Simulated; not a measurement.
# CaGaSiH: response to strain

CaGaSiH is deformed so: equal xx and yy strain of +2 %. What stress and forces result, by LAPW, PAW and all-electron datasets made for the crystal?

Computed with an electronic-structure code (DFT PBEsol, scalar-relativistic, unless a step's input says otherwise).

## Step 1: The structure to begin with

It takes space group P3m1 (No. 156, trigonal). The conventional cell has a = 4.091 Å, b = 4.091 Å, c = 4.763 Å, α = 90.00°, β = 90.00°, γ = 120.00°. Ca (site symmetry 3m) has 3 H at 2.39 Å in its first shell of neighbours. Ga (site symmetry 3m) is surrounded by 1 H at 1.75 Å and 3 Si at 2.43 Å. Si (site symmetry 3m) is surrounded by 3 Ga at 2.43 Å. Around H (site symmetry 3m) lie 1 Ga at 1.75 Å and 3 Ca at 2.39 Å.

As a file:

```cif
data_structure
_symmetry_space_group_name_H-M 'P3m1'
_symmetry_Int_Tables_number 156
_cell_length_a 4.0911
_cell_length_b 4.0911
_cell_length_c 4.7628
_cell_angle_alpha 90.000
_cell_angle_beta 90.000
_cell_angle_gamma 120.000
_cell_volume 69.04
loop_
_atom_site_label
_atom_site_type_symbol
_atom_site_symmetry_multiplicity
_atom_site_Wyckoff_symbol
_atom_site_fract_x
_atom_site_fract_y
_atom_site_fract_z
_atom_site_occupancy
Ca1 Ca 1 b 0.33333 0.66667 0.00000 1
Ga1 Ga 1 a 0.00000 0.00000 0.55680 1
Si1 Si 1 c 0.66667 0.33333 0.43370 1
H1 H 1 a 0.00000 0.00000 0.92500 1
```

The file gives the conventional cell by its symmetry; the runs use the cell typed in the input.

Atoms are numbered in the order of the input: Ca1, Ga2, Si3, H4.

## Step 2: After the deformation

Space group P3m1 before, P3m1 after.

## Step 3: Full-potential LAPW

File input.yaml:

```yaml
crystal:
  lattice:
    - [4.1729235329, 0.0, 0.0]
    - [-2.0864617664, 3.6138577875, 0.0]
    - [0.0, 0.0, 4.7628]
  atoms:
    - { symbol: Ca, position: [0.3333333333, 0.6666666667, 0.0] }
    - { symbol: Ga, position: [0.0, 0.0, 0.5568] }
    - { symbol: Si, position: [0.6666666667, 0.3333333333, 0.4337] }
    - { symbol: H, position: [0.0, 0.0, 0.925] }
kpoints:
  mp_grid: { grid: [8, 8, 6] }
  band_path:
    path:
      - [0.0, 0.0, 0.0]
      - [0.5, 0.0, 0.0]
      - [0.3333333333, 0.3333333333, 0.0]
      - [0.0, 0.0, 0.0]
      - [0.0, 0.0, 0.5]
      - [0.5, 0.0, 0.5]
      - [0.3333333333, 0.3333333333, 0.5]
      - [0.0, 0.0, 0.5]
      - [0.5, 0.0, 0.5]
    npoints: 5
scf:
  occupations: { method: fermi_dirac, width: 0.02 }
hamiltonian:
  xc: pbesol
  pseudopotentials: { kind: all_electron, lapw: { basis_error: 0.001 } }
output:
  forces: true
  stress: true
  eigenvalues: true
```

Run with:

```
> dft run input.yaml --threads 1 --pin off --max-ram 4096MiB --backend cpu --events-out ev --progress --plain --runs-dir out
```

The program printed (excerpt; [...] marks lines left out):

```text
[...]
Pseudopotentials: kind: all_electron
Pseudopotential: Ca, LAPW, valence charge 18, Koelling and Harmon's equation, gaussian nucleus
Pseudopotential: Ga, LAPW, valence charge 21, Koelling and Harmon's equation, gaussian nucleus
Pseudopotential: Si, LAPW, valence charge 12, Koelling and Harmon's equation, gaussian nucleus
Pseudopotential: H, LAPW, valence charge 1, Koelling and Harmon's equation, gaussian nucleus
Functional definition: PBEsol
[...]
Crystal: 4 atoms, lattice volume = 71.825 Å³
Basis set: ecut = 356.0525206512997 eV, 1107 PW (Γ), exchange–correlation at level 2
Bands: 32, of which v1, the nominal top of the filled ones, is band 26 counted from 1 (25 counted from 0)
Symmetry: 6 space group operations
Space group: P3m1 (ITA 156), of the structure as read, at distance tolerance 4.2e-5 Å
k-points: 50 of 384 (time reversal used)
[...]
SCF iter   1: F=—  HF=-79246.991895 eV  |F-HF|=—  |Δ(HF+E_count)|=         —  Δρ=3.45e-2  dr2=9.95e-1  ethr=1.91e-3  ⟨swp⟩=2.0  Hψ=10415  notcnv=0
[...]
the basis was enlarged: its passes take 200.4 KiB over the memory plan, 1 of 1 planned eigensolver slots
[...]
SCF iter   9: F=-79246.601701 eV  HF=-79246.601701 eV  |F-HF|=1.64e-9  |Δ(HF+E_count)|=   4.25e-8  Δρ=2.30e-6  dr2=4.58e-9  ethr=1.35e-10  ⟨swp⟩=3.0  Hψ=4641  notcnv=0
[...]
NSCF: frozen V_eff on 41 k-points
SCF converged after 9 iterations
Free energy (F): -79246.601701 eV
[...]
E sigma→0 (E₀):  -79246.601666 eV
Entropy (-TS):   -0.000070 eV (-0.017 meV/atom)
Fermi energy:    8.676475 eV
[...]
--- Forces (eV/Å), atoms counted from 1 ---
  atom   1  Ca    -0.00000000    -0.00000000    -0.00676584
  atom   2  Ga    -0.00000000    -0.00000000    -0.04113070
  atom   3  Si    -0.00000000     0.00000000     0.04752944
  atom   4  H     -0.00000000     0.00000000     0.00037091
[...]
--- Stress (GPa, compression-positive) ---
       -5.612476       0.000000      -0.000000
        0.000000      -5.612476      -0.000000
       -0.000000      -0.000000      -2.892103
  P = ⅓ Tr σ = -4.7057 GPa (-47.057 kbar)
--- Band table (eV; the first three rows and the last of 50) ---
[...]
```

Run time: 98 s. Hardware: 1 thread of Arm Neoverse V1, shared host; peak memory 0.52 GiB.

This run gives: pressure -4.71 GPa; gap 0.12 eV, indirect from A to M; largest force 0.048 eV/Å.

## Step 4: PAW with frozen cores

File input.yaml:

```yaml
crystal:
  lattice:
    - [4.1729235329, 0.0, 0.0]
    - [-2.0864617664, 3.6138577875, 0.0]
    - [0.0, 0.0, 4.7628]
  atoms:
    - { symbol: Ca, position: [0.3333333333, 0.6666666667, 0.0] }
    - { symbol: Ga, position: [0.0, 0.0, 0.5568] }
    - { symbol: Si, position: [0.6666666667, 0.3333333333, 0.4337] }
    - { symbol: H, position: [0.0, 0.0, 0.925] }
kpoints:
  mp_grid: { grid: [8, 8, 6] }
scf:
  occupations: { method: fermi_dirac, width: 0.02 }
hamiltonian:
  xc: pbesol
  pseudopotentials: { kind: paw }
output:
  forces: true
  stress: true
  eigenvalues: true
  efg: { contact_densities: true }
```

Run with:

```
> dft run input.yaml --threads 1 --pin off --max-ram 4096MiB --backend cpu --events-out ev --progress --plain --runs-dir out
```

The program printed (excerpt; [...] marks lines left out):

```text
[...]
Pseudopotentials: kind: paw
Pseudopotential: Ca, paw, valence charge 10, recommended cutoff 420 eV (normal)
Pseudopotential: Ga, paw, valence charge 13, recommended cutoff 420 eV (normal)
Pseudopotential: Si, paw, valence charge 4, recommended cutoff 420 eV (normal)
Pseudopotential: H, paw, valence charge 1, recommended cutoff 420 eV (normal)
Functional definition: PBEsol
[...]
Crystal: 4 atoms, lattice volume = 71.825 Å³
Basis set: ecut = 420 eV, 1389 PW (Γ), exchange–correlation on 60×60×64 points (8 copies of the dense FFT grid, shifted against one another)
Bands: 18, of which v1, the nominal top of the filled ones, is band 14 counted from 1 (13 counted from 0)
Symmetry: 6 space group operations
Space group: P3m1 (ITA 156), of the structure as read, at distance tolerance 4.2e-5 Å
k-points: 50 of 384 (time reversal used)
[...]
  P = ⅓ Tr σ = -4.6950 GPa (-46.950 kbar)
--- PAW observables at the nuclei: V_zz in 10²¹ V/m², potentials from the cell's mean, atoms counted from 1 ---
  atom   1  Ca V_zz =    +1.332176   η = 0.0000   by run symmetry: allowed
            electrostatic potential = -2213.190947 V   contact ρ = 41137.455585 e/Å³
  atom   2  Ga V_zz =    +4.730028   η = 0.0000   by run symmetry: allowed
            electrostatic potential = -4129.669695 V   contact ρ = 187049.038510 e/Å³
  atom   3  Si V_zz =    -2.378073   η = 0.0000   by run symmetry: allowed
            electrostatic potential = -1359.328904 V   contact ρ = 12762.763958 e/Å³
  atom   4  H  V_zz =    +0.332219   η = 0.0000   by run symmetry: allowed
            electrostatic potential = -41.702142 V   contact ρ = 2.648659 e/Å³
--- Band table (eV; the first three rows and the last of 50) ---
  k-point 0: bands = ["-33.7390", "-14.8871", "-14.7834", "-14.7834", "-7.5822", "-7.5225", "-7.5225", "-7.4777", "-7.4777", "-2.9414", "2.9033", "5.3945", "6.6265", "6.6265", "8.2786", "10.2299", "10.2299", "10.8646"]
[...]
```

It took 9.6 s on 1 thread of Arm Neoverse V1, shared host; peak memory 0.41 GiB.

Result: pressure -4.70 GPa; gap on the k mesh 0.12 eV; largest force 0.049 eV/Å; Vzz Ca1 1.33 (η = 0.00), Ga2 4.73 (η = 0.00), Si3 -2.38 (η = 0.00), H4 0.33 (η = 0.00) (10²¹ V/m²).

## Step 5: All-electron PAW on datasets made for the crystal

input.yaml, as its differences from that of step 4:

```diff
@@ -16,3 +16,3 @@
   xc: pbesol
-  pseudopotentials: { kind: paw }
+  pseudopotentials: { kind: all_electron, datasets: crystal }
 output:
```

Run with:

```
> dft run input.yaml --threads 1 --pin off --max-ram 4096MiB --backend cpu --events-out ev --progress --plain --runs-dir out
```

The program printed (excerpt; [...] marks lines left out):

```text
[...]
Pseudopotentials: kind: all_electron
Pseudopotential: Ca, paw, valence charge 10, recommended cutoff 360 eV (normal), Koelling and Harmon's equation, gaussian nucleus
Pseudopotential: Ga, paw, valence charge 13, recommended cutoff 360 eV (normal), Koelling and Harmon's equation, gaussian nucleus
Pseudopotential: Si, paw, valence charge 4, recommended cutoff 360 eV (normal), Koelling and Harmon's equation, gaussian nucleus
Pseudopotential: H, paw, valence charge 1, recommended cutoff 360 eV (normal), Koelling and Harmon's equation, gaussian nucleus
Functional definition: PBEsol
[...]
Crystal: 4 atoms, lattice volume = 71.825 Å³
Basis set: ecut = 360 eV, 1131 PW (Γ), exchange–correlation on 54×54×60 points (8 copies of the dense FFT grid, shifted against one another)
Bands: 18, of which v1, the nominal top of the filled ones, is band 14 counted from 1 (13 counted from 0)
[...]
  P = ⅓ Tr σ = -4.7051 GPa (-47.051 kbar)
--- PAW observables at the nuclei: V_zz in 10²¹ V/m², potentials from the cell's mean, atoms counted from 1 ---
  atom   1  Ca V_zz =    +1.330973   η = 0.0000   by run symmetry: allowed
            electrostatic potential = -2211.870286 V   contact ρ = 41181.446859 e/Å³
  atom   2  Ga V_zz =    +4.738949   η = 0.0000   by run symmetry: allowed
            electrostatic potential = -4128.047358 V   contact ρ = 187117.036550 e/Å³
  atom   3  Si V_zz =    -2.423967   η = 0.0000   by run symmetry: allowed
            electrostatic potential = -1357.831722 V   contact ρ = 12771.654008 e/Å³
  atom   4  H  V_zz =    +0.324973   η = 0.0000   by run symmetry: allowed
            electrostatic potential = -41.720002 V   contact ρ = 2.653331 e/Å³
--- Band table (eV; the first three rows and the last of 50) ---
  k-point 0: bands = ["-32.6858", "-13.8292", "-13.7273", "-13.7273", "-6.5146", "-6.4568", "-6.4568", "-6.4113", "-6.4113", "-1.8871", "3.9565", "6.4476", "7.6803", "7.6803", "9.3358", "11.2853"]
[...]
```

Wall time 27 s (1 thread of Arm Neoverse V1, shared host); peak memory 0.78 GiB.

Read from it: pressure -4.71 GPa; gap on the k mesh 0.12 eV; largest force 0.047 eV/Å; Vzz Ca1 1.33 (η = 0.00), Ga2 4.74 (η = 0.00), Si3 -2.42 (η = 0.00), H4 0.32 (η = 0.00) (10²¹ V/m²).

## Step 6: Side by side

Stress (GPa, compression positive):

```tsv
method	xx	yy	zz	yz	xz	xy
LAPW	-5.61	-5.61	-2.89	0.00	0.00	0.00
PAW	-5.60	-5.60	-2.88	0.00	0.00	0.00
crystal datasets	-5.61	-5.61	-2.89	0.00	0.00	0.00
```

Forces (eV/Å):

```tsv
atom	LAPW x	LAPW y	LAPW z	PAW x	PAW y	PAW z	crystal datasets x	crystal datasets y	crystal datasets z
Ca1	0.000	0.000	-0.007	0.000	0.000	-0.008	0.000	0.000	-0.007
Ga2	0.000	0.000	-0.041	0.000	0.000	-0.043	0.000	0.000	-0.041
Si3	0.000	0.000	0.048	0.000	0.000	0.049	0.000	0.000	0.047
H4	0.000	0.000	0.000	0.000	0.000	0.002	0.000	0.000	0.001
```

| method | pressure (GPa) | gap on the k mesh (eV) | largest force (eV/Å) | Vzz Ca1 (10²¹ V/m²) | Vzz Ga2 (10²¹ V/m²) | Vzz Si3 (10²¹ V/m²) | SCF cycles, by the record's count |
| --- | --- | --- | --- | --- | --- | --- | --- |
| LAPW | -4.71 | 0.12 | 0.048 | – | – | – | 9 |
| PAW | -4.70 | 0.12 | 0.049 | 1.33 | 4.73 | -2.38 | 7 |
| crystal datasets | -4.71 | 0.12 | 0.047 | 1.33 | 4.74 | -2.42 | 8 |

## Step 7: Outcome

| quantity | value |
| --- | --- |
| pressure | LAPW -4.71, PAW -4.70, crystal datasets -4.71 GPa |
| largest shear or deviatoric stress (LAPW) | 1.81 GPa |

The largest part of the stress beyond the pressure is 1.81 GPa in size, in the zz component; the atoms are carried along and not relaxed. No run of the undeformed cell stands beside it, so pressure and stress hold what the given cell had before the change, as far as its symmetry allows. PAW: stress within 0.02 GPa of LAPW, forces within 2 meV/Å. Crystal datasets: stress within 0.01 GPa of LAPW, forces within 1 meV/Å.
